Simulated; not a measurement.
**InP with Se replacing P — gradients around a point defect**

Defect: Se replacing P, cell charge +1, 54 atoms; a supercell of InP (zinc blende type, F-43m) built from a structure deposited in the COD (the entry's cell lengths or inner coordinates differ somewhat from later room-temperature determinations), with all atoms left at the host's positions.

Space group F-43m (No. 216); a = 17.5830 Å.

| site | Wyckoff | site symmetry | x | y | z |
| --- | --- | --- | --- | --- | --- |
| In1 | 16e | .3m | 0.4167 | 0.0833 | 0.4167 |
| In3 | 24g | 2.mm | 0.7500 | 0.0833 | 0.7500 |
| In5 | 48h | ..m | 0.7500 | 0.9167 | 0.5833 |
| In14 | 4d | -43m | 0.7500 | 0.7500 | 0.7500 |
| In18 | 16e | .3m | 0.0833 | 0.5833 | 0.9167 |
| Se | 4a | -43m | 0.5000 | 0.0000 | 0.5000 |
| P29 | 48h | ..m | 0.6667 | 0.0000 | 0.6667 |
| P32 | 16e | .3m | 0.8333 | 0.8333 | 0.6667 |
| P36 | 16e | .3m | 0.1667 | 0.6667 | 0.8333 |
| P42 | 24f | 2.mm | 0.0000 | 0.6667 | 0.0000 |

One atom of each set is listed; the run and its k-mesh use a cell of 54 atoms with edges of 12.43, 12.43, 12.43 Å.

The numbers come from a DFT calculation (PBE, plane waves and PAW, scalar-relativistic, 420 eV cutoff, Γ-centred 2×2×2 k-points, Fermi–Dirac smearing 0.01 eV, cell charge +1).

Conventions: |V_zz| ≥ |V_yy| ≥ |V_xx|, η = (V_xx − V_yy)/V_zz, C_Q = eQV_zz/h.

Moments used: Q(115In) = 772.0 mb. A dash for C_Q marks nuclei without such a moment.

(1) What gradients do the nuclei at and around the defect feel?

Answers

(1) The run is not spin-polarised.

| site | atoms alike | distance (Å) | V_zz (10²¹ V/m²) | η | C_Q (MHz) |
| --- | --- | --- | --- | --- | --- |
| Se | 1 | 0.00 | 0.00 | – | – |
| In1 | 4 | 2.54 | 10.73 | 0.00 | 200 |
| P29 | 12 | 4.14 | 1.35 | 0.17 | – |
| In5 | 12 | 4.86 | 0.66 | 0.99 | 12.2 |
| P42 | 6 | 5.86 | -0.13 | 0.42 | – |
| In3 | 6 | 6.39 | -1.20 | 0.44 | -22.4 |
| P36 | 4 | 7.18 | -0.33 | 0.00 | – |
| P32 | 4 | 7.18 | -0.28 | 0.00 | – |
| In18 | 4 | 7.61 | 0.13 | 0.00 | 2.41 |
| In14 | 1 | 7.61 | 0.00 | – | 0 |

In the pure host every site is cubic and has no gradient, so all of these come from the defect and its images.

The impurity has 4 In at 2.54 Å.

The defect repeats with the cell of 54 atoms, so it feels its images. In3, P36, P32, In18 and In14 lie about as near to a second image as to the first, so V_zz and η there (zeros too) aren't those beside a lone defect. A uniform background compensates the cell's charge. Without spin–orbit coupling (the program notes it for In) the gradients can shift by some per cent, and by up to a factor of two as the program warns. With a gap of 0.5 eV on this mesh, small gradients can still move by 0.1 × 10²¹ V/m² or more as the k-mesh gets denser. The neighbours have not yet relaxed around the defect (largest force 1.7 eV/Å), and relaxing can change the values around it severalfold. Where η is near 1 the sign of V_zz means little.

A run of the calculation behind this (54 atoms in its input) needed 28 s (wall time) on 4 threads of AMD EPYC 9R14 (Zen 4), with a peak memory of 6 GiB. Launch command: `dft run input.yaml --threads 4 --pin off --max-ram 8192MiB --backend cpu --events-out ev --progress --plain --runs-dir out`. The machine was shared, and the program was a development build.
